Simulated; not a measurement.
# CaF2 (Fluorite) (Fm-3m): settings compared, part 3 of 3

Earlier steps stand in the parts before.

## 5. Elastic constants, PBE

Contents of input.yaml:

```yaml
crystal:
  lattice:
    - [0.0, 2.731, 2.731]
    - [2.731, 0.0, 2.731]
    - [2.731, 2.731, 0.0]
  atoms:
    - { symbol: Ca, position: [0.0, 0.0, 0.0] }
    - { symbol: F, position: [0.75, 0.75, 0.75] }
    - { symbol: F, position: [0.25, 0.25, 0.25] }
hamiltonian:
  xc: pbe
  pseudopotentials: { kind: paw }
kpoints:
  mp_grid: { grid: [6, 6, 6] }
scf:
  occupations: { method: fixed }
output:
  forces: true
  stress: true
elastic:
  mode: relaxed_ion
  stencil: two_point
```

Potentials or basis: built-in PAW.

On the command line:

```
dft run input.yaml --threads 2 --pin off --max-ram 5632MiB --backend cpu --events-out ev --progress --plain --runs-dir out
```

What it wrote:

```text
Warning: RAYON_NUM_THREADS=2 ignored (pool sized by the plan → 2); use --threads N
Engine: dft, aarch64-unknown-linux-gnu
Pseudopotentials: kind: paw
Pseudopotential: Ca, paw, valence charge 10, recommended cutoff 420 eV (normal), Ca.paw
Pseudopotential: F, paw, valence charge 7, recommended cutoff 420 eV (normal), F.paw
Functional definition: PBE
  parameter kappa = 0.804
  parameter beta = 0.06672455060314922
  exchange = pbe_x(kappa = kappa, mu = beta*pi^2/3)
  correlation = pbe_c(beta = beta)
Crystal: 3 atoms, lattice volume = 40.738 Å³
Basis set: ecut = 420 eV, 821 PW (Γ), exchange–correlation on 54×54×54 points (8 copies of the dense FFT grid, shifted against one another)
Bands: 16, of which v1, the nominal top of the filled ones, is band 12 counted from 1 (11 counted from 0)
Symmetry: 48 space group operations
Space group: Fm-3m (ITA 225), of the structure as read, at distance tolerance 3.4e-5 Å
k-points: 16 of 216
[... 161 lines left out ...]
       -0.000000       0.000000       2.205561
  P = ⅓ Tr σ = 2.2056 GPa (22.056 kbar)
--- Band table (eV; the first three rows and the last of 16) ---
  k-point 0: bands = ["-32.7058", "-16.6003", "-15.8323", "-13.6442", "-13.6442", "-13.6442", "1.2229", "1.2229", "1.2229", "3.0719", "3.0719", "3.0719", "10.6272", "12.4974", "12.4974", "14.5514"]
  k-point 1: bands = ["-32.6976", "-16.6640", "-15.9044", "-13.6547", "-13.6547", "-13.5262", "1.3449", "1.3449", "1.4387", "2.7734", "2.9487", "2.9487", "11.2999", "12.5526", "12.5526", "14.3143"]
  k-point 2: bands = ["-32.6810", "-16.7304", "-16.1139", "-13.6754", "-13.6754", "-13.2783", "1.6286", "1.6286", "1.8554", "2.2844", "2.6732", "2.6732", "12.5036", "12.6603", "12.6603", "14.1250"]
  k-point 15: bands = ["-32.6618", "-16.7678", "-16.3784", "-13.7494", "-13.5097", "-13.1348", "0.8749", "1.4104", "1.9753", "2.6160", "3.0226", "3.2649", "11.6802", "13.0260", "13.1744", "13.5996"]
--- Elastic constants: 2 strain directions × 2 members + reference (group order 48) ---
  dense FFT box of the reference and of every strained cell: 27×27×27
  strains applied: 11, 23; error gains: componentwise 1.00 (the most a stress slope's error grows in a printed constant), spectral 1.73 (1 for all six strains in a standard setting)
  C = ∂σ_k/∂η_j (tension-positive GPa; Voigt order 11 22 33 23 13 12):
       166.111     48.016     48.016      0.000      0.000     -0.000
        48.016    166.111     48.016     -0.000      0.000     -0.000
        48.016     48.016    166.111     -0.000     -0.000      0.000
        -0.000      0.000      0.000     31.085      0.000      0.000
        -0.000      0.000     -0.000     -0.000     31.085      0.000
         0.000     -0.000      0.000     -0.000     -0.000     31.085
  reference stress σ⁰ (GPa):     -2.206     -2.206     -2.206     -0.000      0.000      0.000
  C* (energy form; C + prestress term) asymmetry max|C*_kj − C*_jk| = 2.842e-14 GPa — a small one proves nothing (zero by symmetry where the batch's group is 432, −43m or m−3m); a large one is finite-difference/SCF noise where every solve meets its electron count
  moduli (Voigt/Reuss/Hill, GPa): K = 87.38/87.38/87.38   G = 42.27/38.35/40.31   E = 104.81   ν = 0.300
  mechanically stable: yes (min eigenvalue of sym C = 31.09 GPa)
  strain η (Voigt 11):  stress-route row diagonal C_11 = 166.11 GPa, energy-path curvature d²(F+E_count+ΔE)/dδ²/Ω₀ = 168.78 GPa
         δ    σ_11 (GPa)             F (eV)   n_scf  n_hpsi   n_pw
    -2.000e-3      -2.5394       -3439.8023071       8    9533    813   relax 0 steps, max|allowed force component| 2.78e-17 eV/Å
     2.000e-3      -1.8750       -3439.8044477       8   10134    821   relax 0 steps, max|allowed force component| 2.78e-17 eV/Å
  strain η (Voigt 23):  stress-route row diagonal C_44 = 31.09 GPa, energy-path curvature d²(F+E_count+ΔE)/dδ²/Ω₀ = 35.38 GPa
         δ    σ_23 (GPa)             F (eV)   n_scf  n_hpsi   n_pw
    -2.000e-3      -0.0622       -3439.8034787      10   16236    821   relax 3 steps, max|allowed force component| 5.22e-8 eV/Å
     2.000e-3       0.0622       -3439.8034787      10   16232    821   relax 2 steps, max|allowed force component| 5.20e-7 eV/Å
```

Wall time 7.8 s (2 threads of Arm Neoverse V1, shared host); peak memory 0.32 GiB.

Results:

```
Free energy                     : -3439.8035 eV
Pressure                        : 2.2 GPa
Band gap on the k mesh          : 7.30 eV, indirect (least direct gap 7.56 eV)
Elastic constants C11, C12, C44 : 166, 48, 31 GPa
Voigt bulk modulus              : 87 GPa
```

Levels at points of the mesh, in eV from the valence-band top:
| k point | band 8 | band 9 | band 10 | band 11 | band 12 | band 13 | band 14 | band 15 | band 16 |
| --- | --- | --- | --- | --- | --- | --- | --- | --- | --- |
| (0.00, 0.00, 0.00) | -2.10 | -2.10 | -0.25 | -0.25 | -0.25 | 7.30 | 9.17 | 9.17 | 11.22 |
| (0.00, 0.00, -0.50) | -1.51 | -1.28 | -1.24 | -0.84 | -0.84 | 9.39 | 9.39 | 9.75 | 10.74 |
| (0.00, -0.50, -0.50) | -1.65 | -1.65 | -0.36 | -0.36 | 0.00 | 8.13 | 9.52 | 10.08 | 10.87 |

Elastic tensor in Voigt notation (GPa, in the Cartesian axes of the cell as first typed):
```
166  48  48   0   0   0
 48 166  48   0   0   0
 48  48 166   0   0   0
  0   0   0  31   0   0
  0   0   0   0  31   0
  0   0   0   0   0  31
```

Caveat: the pressure holds a Pulay correction of +0.6 GPa for the finite cutoff. A k mesh can miss the band edges.

## 6. Band structure, PBE0

Contents of input.yaml:

```yaml
crystal:
  lattice:
    - [0.0, 2.731, 2.731]
    - [2.731, 0.0, 2.731]
    - [2.731, 2.731, 0.0]
  atoms:
    - { symbol: Ca, position: [0.0, 0.0, 0.0] }
    - { symbol: F, position: [0.75, 0.75, 0.75] }
    - { symbol: F, position: [0.25, 0.25, 0.25] }
hamiltonian:
  xc: pbe0
  pseudopotentials: { kind: paw }
kpoints:
  mp_grid: { grid: [4, 4, 4] }
  band_path:
    path:
      - [[0.0, 0.0, 0.0], [0.5, 0.0, 0.5], [0.5, 0.25, 0.75], [0.375, 0.375, 0.75], [0.0, 0.0, 0.0], [0.5, 0.5, 0.5], [0.625, 0.25, 0.625], [0.5, 0.25, 0.75], [0.5, 0.5, 0.5], [0.375, 0.375, 0.75]]
      - [[0.625, 0.25, 0.625], [0.5, 0.0, 0.5]]
    npoints: 4
scf:
  occupations: { method: fermi_dirac, width: 0.05 }
  n_extra_bands: 7
output:
  forces: true
  stress: true
  eigenvalues: true
  fatbands: false
```

Potentials or basis: built-in PAW.

On the command line:

```
dft run input.yaml --threads 2 --pin off --max-ram 5632MiB --backend cpu --events-out ev --progress --plain --runs-dir out
```

Wall time 66 s (2 threads of Arm Neoverse V1, shared host); peak memory 0.5 GiB.

It converged, with:

| Quantity | Value |
| --- | --- |
| Free energy | -3440.8393 eV |
| Pressure | 0.1 GPa |
| Band gap on the k mesh | 10.13 eV, indirect (least direct gap 10.40 eV) |
| Band gap along the path | 10.13 eV, indirect (least direct gap 10.40 eV) |

Levels at the corners of the path, in eV from the valence-band top:
| point | band 8 | band 9 | band 10 | band 11 | band 12 | band 13 | band 14 | band 15 | band 16 | band 17 |
| --- | --- | --- | --- | --- | --- | --- | --- | --- | --- | --- |
| Γ | -2.20 | -2.20 | -0.27 | -0.27 | -0.27 | 10.13 | 12.61 | 12.61 | 14.88 | 14.88 |
| X | -1.75 | -1.75 | -0.37 | -0.37 | 0.00 | 11.25 | 12.99 | 13.68 | 14.51 | 14.51 |
| W | -2.22 | -1.10 | -1.10 | -0.28 | -0.10 | 11.60 | 13.26 | 13.42 | 13.42 | 14.53 |
| K | -1.82 | -1.59 | -0.66 | -0.46 | -0.10 | 11.53 | 13.18 | 13.34 | 13.87 | 14.51 |
| Γ | -2.20 | -2.20 | -0.27 | -0.27 | -0.27 | 10.13 | 12.61 | 12.61 | 14.88 | 14.88 |
| L | -1.56 | -1.35 | -1.29 | -0.89 | -0.89 | 12.83 | 12.83 | 13.21 | 13.60 | 14.58 |
| U | -1.82 | -1.59 | -0.66 | -0.46 | -0.10 | 11.53 | 13.18 | 13.34 | 13.87 | 14.51 |
| W | -2.22 | -1.10 | -1.10 | -0.28 | -0.10 | 11.60 | 13.26 | 13.42 | 13.42 | 14.53 |
| L | -1.56 | -1.35 | -1.29 | -0.89 | -0.89 | 12.83 | 12.83 | 13.21 | 13.60 | 14.58 |
| K | -1.82 | -1.59 | -0.66 | -0.46 | -0.10 | 11.53 | 13.18 | 13.34 | 13.87 | 14.51 |
| U | -1.82 | -1.59 | -0.66 | -0.46 | -0.10 | 11.53 | 13.18 | 13.34 | 13.87 | 14.51 |
| X | -1.75 | -1.75 | -0.37 | -0.37 | 0.00 | 11.25 | 12.99 | 13.68 | 14.51 | 14.51 |

Caveat: the k mesh is coarse (spacing up to 0.50 Å⁻¹), so the values aren't converged, least of all with exact exchange; the PAW data sets come from PBE, with cores solved anew for the run's functional, which leaves a small shift of forces and pressure; the thresholds are loose for stress.

## 7. Overview

```tsv
task	level	k mesh	smearing	atoms under strain	points for each segment of the path	mesh quality	gap on the mesh (eV)	pressure (GPa)
elastic constants	LDA	6 × 6 × 6	fixed	relaxed	-	not flagged	6.93	-6.5
Born charges and dielectric tensor	LDA	8 × 8 × 8	fixed	-	-	not flagged	6.93	-
phonons	PBE	6 × 6 × 6	fixed	-	-	not flagged	7.30	-
elastic constants	PBE	6 × 6 × 6	fixed	relaxed	-	not flagged	7.30	2.2
band structure	PBE0	4 × 4 × 4	fermi-dirac 0.05 eV	-	4	coarse	10.13	0.1
```

Alike in all rows: potentials or basis built-in PAW; no spin polarisation; cell as given; cutoff (eV) 420.

Caveats: some runs use coarse meshes; the PAW data sets come from PBE, with cores solved anew for the run's functional, which leaves a small shift of forces and pressure (some runs); the cell is more than 3 GPa from zero pressure, which shifts response properties (some runs); the thresholds are loose for stress (some runs).

Absolute energies hang on the potentials; compare differences alone.
